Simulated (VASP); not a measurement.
**SnAs: single point with PBE**

SnAs:

```
Sn As
1.0
     0.00000    2.85089    2.85089
     2.85089    0.00000    2.85089
     2.85089    2.85089    0.00000
Sn As
1 1
Direct
  0.00000 0.00000 0.00000
  0.50000 0.50000 0.50000
```

- Program: VASP 6.6.1
- Task: single point
- Functional: PBE
- Potentials or basis: VASP PAW PBE potentials, release 64 (Sn_d, As)
- Cutoff: 520 eV
- k mesh: 6 × 6 × 6
- Occupations: gaussian, width 0.1 eV
- Spin: no spin polarisation
- Dipole correction: no
- Further INCAR settings: ALGO = Normal; EDIFF = 1e-06; NBANDS = 16

The pressure is 3.6 GPa and the band gap on the k mesh is none (metal or under the smearing width).

Levels at points of the mesh, in eV from the Fermi level:
```csv
k point,band 5,band 6,band 7,band 8,band 9,band 10,band 11,band 12,band 13,band 14
"(0.00, 0.00, 0.00)",-21.27,-12.99,-2.28,-0.83,-0.83,-0.83,5.83,5.83,5.83,6.31
"(0.50, 0.00, 0.00)",-21.25,-10.88,-8.25,-0.36,-0.36,1.19,1.66,1.66,2.74,10.20
"(0.50, 0.50, 0.00)",-21.24,-10.30,-5.61,-5.23,-3.06,-3.06,3.00,7.92,7.92,9.46
```

Run time: 10 s on 1 thread of Intel(R) Xeon(R) Platinum 8559C (Emerald Rapids) (shared host), peak memory 0.16 GiB.
